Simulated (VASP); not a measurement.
The system is HgS.

```xyz
6
Lattice="4.1450 0.0000 0.0000 -2.0725 3.5897 0.0000 0.0000 0.0000 9.4960" Properties=species:S:1:pos:R:3 pbc="T T T"
Hg    2.9836    0.0000    6.3307
Hg   -1.4918    2.5838    3.1653
Hg    0.5807    1.0058    0.0000
S     2.0265    0.0000    1.5827
S    -1.0132    1.7550    7.9133
S     1.0593    1.8347    4.7480
```

Measurements of this composition are mostly on another form, of space group No. 152.

- Program: VASP 6.6.1
- Task: relaxation of cell and atoms
- Functional: LDA
- Potentials or basis: VASP PAW LDA potentials, release 64 (Hg, S)
- Cutoff: 600 eV
- k mesh: 9 × 9 × 3
- Occupations: gaussian, width 0.03 eV
- Spin: no spin polarisation

At the start: pressure -1.0 GPa; volume 23.55 Å³/atom.

Task: Where does the relaxation end?

Result: Over 26 steps the energy falls by 12.8 meV/atom and the volume is 21.88 Å³/atom (-7.1 %); space group P3_221 (No. 154, to 0.05 Å).

Step by step:
```tsv
step	energy change (eV)	largest force (eV/Å)	pressure (GPa)	volume (Å³)
1	0.0000	0.1792	-1.04	141.29
2	-0.0134	0.3133	0.32	138.19
3	-0.0135	0.3249	0.43	137.93
4	-0.0262	0.2462	0.32	137.10
5	-0.0452	0.1320	0.13	134.63
6	-0.0458	0.1448	0.10	134.17
7	-0.0495	0.1312	-0.16	134.41
8	-0.0549	0.0910	-0.85	135.12
9	-0.0562	0.0878	-0.79	135.00
10	-0.0597	0.0769	-0.64	134.63
11	-0.0651	0.0561	-0.35	133.89
12	-0.0692	0.1058	0.28	132.42
13	-0.0706	0.0965	0.19	132.40
14	-0.0730	0.0683	-0.05	132.34
15	-0.0733	0.0550	-0.17	132.31
16	-0.0746	0.0567	-0.03	131.92
17	-0.0757	0.0595	0.24	131.23
18	-0.0765	0.0182	-0.10	131.52
19	-0.0765	0.0184	-0.07	131.50
20	-0.0766	0.0154	0.00	131.35
21	-0.0767	0.0143	0.01	131.29
22	-0.0767	0.0120	0.06	131.18
23	-0.0767	0.0133	0.02	131.25
24	-0.0767	0.0118	-0.02	131.29
25	-0.0767	0.0106	-0.04	131.32
26	-0.0767	0.0093	-0.05	131.28
```

Final structure:
```
Hg S
1.0
     4.03884    0.00000    0.00000
    -2.01942    3.49774    0.00000
     0.00000    0.00000    9.29281
Hg S
3 3
Cartesian
  2.7396 0.0000 6.1952
  2.6690 2.3726 3.0976
  0.6496 1.1251 9.2928
  0.0928 3.4977 1.5488
  -1.0561 1.8293 7.7440
  0.9633 1.6685 4.6464
```

The LDA cell relaxation behind this (6 atoms in its input) took 8 min (wall time) on 2 MPI ranks of Intel Xeon 6975P-C (Granite Rapids). The command was `mpirun -np 2 vasp_std > vasp.out`. The host was shared with other jobs.
